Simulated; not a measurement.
# CsAuBr3 (I4/mmm): band structure with r2SCAN

Aim: the band structure of CsAuBr3 with r2SCAN.

All numbers are computed with an electronic-structure code; they aren't measurements. Logs are shortened: lines on timing, memory, paths and dates and some standing lists are left out, and cuts for length are marked.

## (1) The crystal as given

Symmetry: I4/mmm, No. 139, tetragonal system. Conventional cell: a = 7.759 Å, b = 7.759 Å, c = 11.308 Å, α = 90.00°, β = 90.00°, γ = 90.00°. Au (site symmetry 4/mmm) has 2 Br at 2.40 Å as nearest neighbours. Around Au (site symmetry 4/mmm) lie 4 Br at 2.44 Å. Cs (site symmetry -4m2) has 12 Br at 3.90 to 3.95 Å as nearest neighbours. Around Br (site symmetry 4mm) lie 1 Au at 2.40 Å. Br (site symmetry m2m) is surrounded by 1 Au at 2.44 Å.

## (2) Band structure, r2SCAN

input.yaml reads:

```yaml
crystal:
  lattice:
    - [-3.8796, 3.8796, 5.65395]
    - [3.8796, -3.8796, 5.65395]
    - [3.8796, 3.8796, -5.65395]
  atoms:
    - { symbol: Au, position: [0.5, 0.5, 0.0] }
    - { symbol: Au, position: [0.0, 0.0, 0.0] }
    - { symbol: Cs, position: [0.25, 0.75, 0.5] }
    - { symbol: Cs, position: [0.75, 0.25, 0.5] }
    - { symbol: Br, position: [0.2878, 0.2878, 0.0] }
    - { symbol: Br, position: [0.7122, 0.7122, 0.0] }
    - { symbol: Br, position: [0.778, 0.222, 0.0] }
    - { symbol: Br, position: [0.778, 0.778, 0.556] }
    - { symbol: Br, position: [0.222, 0.778, 0.0] }
    - { symbol: Br, position: [0.222, 0.222, 0.444] }
hamiltonian:
  xc: r2scan
  pseudopotentials: { kind: paw }
kpoints:
  mp_grid: { grid: [5, 5, 5] }
  band_path:
    path:
      - [[0.0, 0.0, 0.0], [0.0, 0.0, 0.5], [-0.2354181695, 0.2354181695, 0.5], [-0.3677090848, 0.3677090848, 0.3677090848], [0.0, 0.0, 0.0], [0.5, 0.5, -0.5], [0.3677090848, 0.6322909152, -0.3677090848], [0.0, 0.5, 0.0], [0.25, 0.25, 0.25], [0.5, 0.5, -0.2354181695], [0.5, 0.5, -0.5]]
      - [[0.0, 0.0, 0.5], [0.25, 0.25, 0.25]]
    npoints: 10
scf:
  occupations: { method: fermi_dirac, width: 0.05 }
  n_extra_bands: 25
output:
  forces: true
  stress: true
  eigenvalues: true
  fatbands: true
```

Potentials or basis: built-in PAW.

Run with:

```bash
$ dft run input.yaml --threads 4 --pin off --max-ram 11264MiB --backend cpu --events-out ev --progress --plain --runs-dir out
```

Output:

```text
Warning: RAYON_NUM_THREADS=4 ignored (pool sized by the plan → 4); use --threads N
scf.n_extra_bands = 25 over 49 filled bands (N_el = 98.0): the run solves 74 bands
Engine: dft, aarch64-unknown-linux-gnu
Pseudopotentials: kind: paw
Pseudopotential: Au, paw, valence charge 19, recommended cutoff 500 eV (meta_gga), Au.paw
Pseudopotential: Cs, paw, valence charge 9, recommended cutoff 500 eV (meta_gga), Cs.paw
Pseudopotential: Br, paw, valence charge 7, recommended cutoff 500 eV (meta_gga), Br.paw
Functional definition: r2SCAN
  parameter k0 = 0.174
  parameter k1 = 0.065
  parameter a1 = 4.9479
  exchange = r2scan_x(k0 = k0, k1 = k1, a1 = a1)
  correlation = r2scan_c
Crystal: 10 atoms, lattice volume = 340.397 Å³
Basis set: ecut = 500 eV, 8649 PW (Γ), exchange–correlation on 240×240×240 points (64 copies of the dense FFT grid, shifted against one another)
Bands: 74, of which v1, the nominal top of the filled ones, is band 49 counted from 1 (48 counted from 0)
Symmetry: 16 space group operations
Space group: I4/mmm (ITA 139), of the structure as read, at distance tolerance 7.0e-5 Å
k-points: 18 of 125
Non-local potential: Au, projectors of the file, l = 0: 3, l = 1: 2, l = 2: 2, l = 3: 1
Non-local potential: Cs, projectors of the file, l = 0: 3, l = 1: 2, l = 2: 2, l = 3: 2
Non-local potential: Br, projectors of the file, l = 0: 2, l = 1: 2, l = 2: 2
PAW form: soft (Blöchl's): semilocal exchange-correlation on the pseudo side does not see the compensation charge
PAW frozen core: Au, regenerated for the run's functional (the file was generated under x = pbe(κ = 0.804, μ = 0.2195149727645171), c = pbe(β = 0.06672455060314922))
PAW frozen core: Cs, regenerated for the run's functional (the file was generated under x = pbe(κ = 0.804, μ = 0.2195149727645171), c = pbe(β = 0.06672455060314922))
[... 29 lines left out ...]
  E_nonlocal   = 629.857018
  E_hartree    = 3935.322668
  E_xc         = -2265.399087
  E_vxc        = -1576.321678  (∫ρ·V_xc dr)
  E_paw        = -43270.769729  (= ΣΔE_a)
  E_vpaw       = -854.631461  (= ΣTr[D̂ρ^β])
  E_aug_tail   = 0.001541  (compensation charges beyond the density's cutoff)
  E_vtau       = 90.277067  (kinetic-family band-sum trace: ∫τ·v_τ [+ j·A + Jᵃ·Aᵃ] dr)
  E_ewald      = -6119.742851
  E_core_change = -1.202051  (= ΣΔE_core)
  E_smearing   = -0.000006  (= −TS)
  E_closure    = 0.000000  (closes the sum)
  Σ components = -54466.379701   (vs F -54466.379701, Δ=0.00e0)
--- Forces (eV/Å), atoms counted from 1 ---
  atom   1  Au    -0.00000000     0.00000000     0.00000000
  atom   2  Au    -0.00000000     0.00000000     0.00000000
  atom   3  Cs    -0.00000000     0.00000000     0.00000000
  atom   4  Cs    -0.00000000     0.00000000     0.00000000
  atom   5  Br     0.00000000    -0.00000000    -0.36545341
  atom   6  Br     0.00000000     0.00000000     0.36545341
  atom   7  Br     0.39717247    -0.39717247     0.00000000
  atom   8  Br    -0.39717247    -0.39717247     0.00000000
  atom   9  Br    -0.39717247     0.39717247     0.00000000
  atom  10  Br     0.39717247     0.39717247    -0.00000000
  max |Σ_I F_I| component: 1.11e-16 eV/Å
--- Stress (GPa, compression-positive) ---
        1.626013       0.000000       0.000000
        0.000000       1.626013       0.000000
        0.000000       0.000000       1.444941
  P = ⅓ Tr σ = 1.5657 GPa (15.657 kbar)
--- Band table (eV; the first three rows and the last of 18) ---
  k-point 0: bands = ["-103.4923", "-101.9356", "-54.5399", "-54.5399", "-53.9322", "-53.0967", "-52.6912", "-52.6912", "-16.8242", "-16.8155", "-11.1604", "-10.5644", "-10.5644", "-10.5397", "-10.5096", "-10.2981", "-3.4024", "-3.4024", "-3.4002", "-3.3208", "-3.3052", "-3.3052", "-2.0153", "-1.8342", "-1.1729", "-1.0119", "-0.2388", "-0.2388", "0.5239", "0.5239", "0.5951", "0.5951", "0.8189", "1.0578", "1.5408", "1.6874", "2.3876", "2.3876", "2.4116", "2.5046", "2.6306", "2.7619", "2.7619", "2.8468", "2.8468", "3.2791", "3.4560", "3.4879", "3.4879", "5.8666", "7.3745", "9.0590", "9.4313", "9.5124", "9.5231", "9.7009", "9.7009", "10.4506", "10.8719", "10.8719", "10.8994", "11.7775", "11.9531", "12.0104", "12.0104", "12.2390", "12.4133", "13.6761", "14.1874", "14.1874", "14.2621", "14.2621", "14.4419", "15.0402"]
  k-point 1: bands = ["-103.4923", "-101.9356", "-54.5399", "-54.5399", "-53.9322", "-53.0967", "-52.6912", "-52.6912", "-16.8229", "-16.8163", "-11.1282", "-10.6448", "-10.5674", "-10.5460", "-10.4660", "-10.3013", "-3.3774", "-3.3745", "-3.3530", "-3.3108", "-3.3005", "-3.2950", "-1.9201", "-1.7684", "-1.1857", "-1.0114", "-0.2700", "-0.2085", "0.1610", "0.5039", "0.5593", "0.5779", "0.8952", "1.1282", "1.5109", "1.8436", "2.3205", "2.3747", "2.3930", "2.4501", "2.4579", "2.5822", "2.7716", "2.7827", "2.8379", "3.1500", "3.3930", "3.4729", "3.8197", "5.5098", "7.5663", "9.4195", "9.6650", "9.8112", "9.8909", "10.0589", "10.2853", "10.8102", "10.8143", "10.9110", "11.0867", "11.2283", "11.8762", "12.0290", "12.1264", "12.4521", "13.0919", "13.4057", "13.5324", "13.9319", "14.1754", "14.3966", "14.4149", "14.6068"]
  k-point 2: bands = ["-103.4923", "-101.9356", "-54.5399", "-54.5399", "-53.9322", "-53.0967", "-52.6912", "-52.6912", "-16.8206", "-16.8177", "-11.0814", "-10.7026", "-10.5723", "-10.5636", "-10.4527", "-10.3065", "-3.3345", "-3.3294", "-3.2967", "-3.2924", "-3.2814", "-3.2687", "-1.9978", "-1.6663", "-1.1870", "-1.0127", "-0.3279", "-0.1812", "0.4838", "0.5259", "0.5505", "0.6345", "0.9426", "1.1470", "1.5152", "1.8240", "2.1262", "2.1586", "2.1610", "2.3268", "2.4747", "2.5979", "2.6826", "2.6912", "2.7451", "2.8932", "3.0903", "3.2885", "3.4523", "5.9113", "8.5438", "10.0586", "10.3110", "10.3894", "10.5138", "10.8044", "10.8168", "11.0009", "11.0611", "11.3725", "11.5242", "11.7179", "11.8606", "12.2032", "12.2411", "12.3660", "12.6298", "12.7604", "12.8598", "13.3886", "13.5494", "13.8832", "13.9204", "14.0281"]
  k-point 17: bands = ["-103.4923", "-101.9356", "-54.5399", "-54.5399", "-53.9322", "-53.0967", "-52.6912", "-52.6912", "-16.8205", "-16.8178", "-11.1072", "-10.6561", "-10.5685", "-10.5395", "-10.5031", "-10.3026", "-3.3315", "-3.3213", "-3.2986", "-3.2942", "-3.2767", "-3.2704", "-1.8262", "-1.7918", "-1.2193", "-1.0903", "-0.2052", "-0.1996", "0.3590", "0.4576", "0.4635", "0.5073", "1.1592", "1.2821", "1.4433", "1.8272", "1.8335", "2.2225", "2.2764", "2.3153", "2.3343", "2.4786", "2.7464", "2.8072", "2.8154", "3.1936", "3.2915", "3.3363", "3.3714", "5.5827", "8.8961", "9.4325", "10.3094", "10.6262", "10.9526", "10.9644", "10.9705", "11.0493", "11.1720", "11.3196", "11.4430", "11.6553", "11.7657", "11.9503", "12.0526", "12.4139", "12.5692", "12.5706", "12.9231", "13.3604", "13.4744", "13.4934", "13.9657", "14.0064"]
```

bands.tsv:

```text
[... 134 lines left out ...]
```

Run time: 63 s. Hardware: 4 threads of Arm Neoverse V2, shared host; peak memory 2.6 GiB.

What came out:

| Quantity | Value |
| --- | --- |
| Free energy | -54466.3797 eV |
| Pressure | 1.6 GPa |
| Largest force | 0.562 eV/Å |
| Band gap on the k mesh | 1.02 eV, direct |
| Band gap along the path | 0.94 eV, indirect (least direct gap 0.97 eV) |

Forces on the atoms (eV/Å):
```
Au   0.000  0.000  0.000
Au   0.000  0.000  0.000
Cs   0.000  0.000  0.000
Cs   0.000  0.000  0.000
Br   0.000  0.000 -0.365
Br   0.000  0.000  0.365
Br   0.397 -0.397  0.000
Br  -0.397 -0.397  0.000
Br  -0.397  0.397  0.000
Br   0.397  0.397  0.000
```

Levels at the corners of the path, in eV from the valence-band top:
```
point  band 47  band 48  band 49  band 50  band 51  band 52
    Γ    -0.61    -0.58    -0.58     1.80     3.30     4.99
    X    -0.98    -0.80    -0.62     1.92     4.83     6.15
    Y    -0.76    -0.69    -0.48     1.35     5.05     5.13
    S    -0.75    -0.69    -0.58     1.35     4.87     5.03
    Γ    -0.61    -0.58    -0.58     1.80     3.30     4.99
    Z    -0.81    -0.71    -0.71     1.79     4.75     6.04
   S1    -0.75    -0.69    -0.58     1.35     4.87     5.03
    N    -0.87    -0.69    -0.10     0.95     4.10     4.32
    P    -0.98    -0.80    -0.80     1.78     4.63     5.55
   Y1    -0.76    -0.69    -0.48     1.35     5.05     5.13
    Z    -0.81    -0.71    -0.71     1.79     4.75     6.04
    X    -0.98    -0.80    -0.62     1.92     4.83     6.15
    P    -0.98    -0.80    -0.80     1.78     4.63     5.55
```

Caveat: the k mesh misses the band edges, so the gap on the mesh is wider than the one along the path; spin-orbit coupling is left out, which moves the levels of the heavy elements; the PAW data sets come from PBE, with cores solved anew for the run's functional, which leaves a small shift of forces and pressure. r2SCAN opens gaps a little over a GGA but as a rule still falls short of measured ones.
